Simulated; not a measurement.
Quadrupolar parameters in LiB13C2

The cell is a computed structure from the Materials Project (it need not be an observed phase), taken as it stands.

Space group Imma (No. 74); a = 5.6650, b = 10.8087, c = 8.0280 Å.

```
site  Wyckoff  site symmetry       x       y       z
  Li       4e            mm2  0.5000  0.7500  0.8022
  B3       8h            m..  0.0000  0.1667  0.0128
  B4      16j              1  0.2531  0.0718  0.9490
  B7      16j              1  0.3396  0.0689  0.3411
 B13       8h            m..  0.0000  0.9261  0.1777
 B18       4e            mm2  0.5000  0.7500  0.1359
   C       8h            m..  0.0000  0.6195  0.3709
```

One atom of each set is listed; the run and its k-mesh use a cell of 32 atoms with edges of 7.30, 7.30, 7.30 Å.

Level of theory: DFT, r2SCAN, plane waves and PAW, scalar-relativistic, 500 eV cutoff, Γ-centred 7×7×7 k-points, Fermi–Dirac smearing 0.05 eV.

Conventions: |V_zz| ≥ |V_yy| ≥ |V_xx|, η = (V_xx − V_yy)/V_zz, C_Q = eQV_zz/h.

6Li: I = 1, Q = -0.8080 mb; 10B: I = 3, Q = 84.59 mb. Q values from Pyykkö, Mol. Phys. 116, 1328 (2018).

Q: Which values are expected at the nuclei?

A: 

| site | atoms | first shell | V_xx, V_yy, V_zz (10²¹ V/m²) | η | C_Q (MHz) |
| --- | --- | --- | --- | --- | --- |
| Li | 2 | 11 B at 2.45–2.76 Å, 2 C at 2.98 Å; also 2 Li at 2.95 Å, 4 B at 3.11 Å | 0.041, 0.072, -0.11 | 0.27 | 0.002 |
| B3 | 4 | 6 B at 1.80–1.84 Å; also 3 Li at 2.49–3.32 Å | 0.42, 0.53, -0.95 | 0.11 | -1.94 |
| B4 | 8 | 1 C at 1.62 Å, 5 B at 1.75–1.84 Å; also 1 Li at 3.11 Å | -0.22, -0.40, 0.62 | 0.29 | 1.27 |
| B7 | 8 | 6 B at 1.77–1.83 Å; also 2 Li at 2.45–2.76 Å | 0.12, 0.62, -0.75 | 0.67 | -1.53 |
| B13 | 4 | 1 C at 1.63 Å, 5 B at 1.76–1.83 Å | -0.17, -0.37, 0.54 | 0.38 | 1.10 |
| B18 | 2 | 2 C at 1.41 Å, angle 176°; also 1 Li at 2.68 Å | 2.64, 3.17, -5.81 | 0.09 | -11.9 |
| C | 4 | 4 B at 1.41–1.63 Å; also 1 Li at 2.98 Å | 0.69, 0.99, -1.68 | 0.18 | – |

At B18 V_zz points along the line of its two bonds (within 1°). At C V_zz points along its shortest bond, to B (within 4°).

C has no stable isotope with a ground-state quadrupole moment in the table, so no C_Q is given.

With these PAW files V_zz is typically within 2 to 3 % of all-electron values, but misses above 10 % occur on Li.

A run of the calculation behind this (32 atoms in its input) took 2.1 min of wall time on one thread of Intel Xeon 6975P-C (Granite Rapids). Launch command: `dft run input.yaml --threads 1 --pin off --max-ram 2560MiB --backend cpu --events-out ev --progress --plain --runs-dir out`. The host was shared, so the time is rough. The program was a development build.
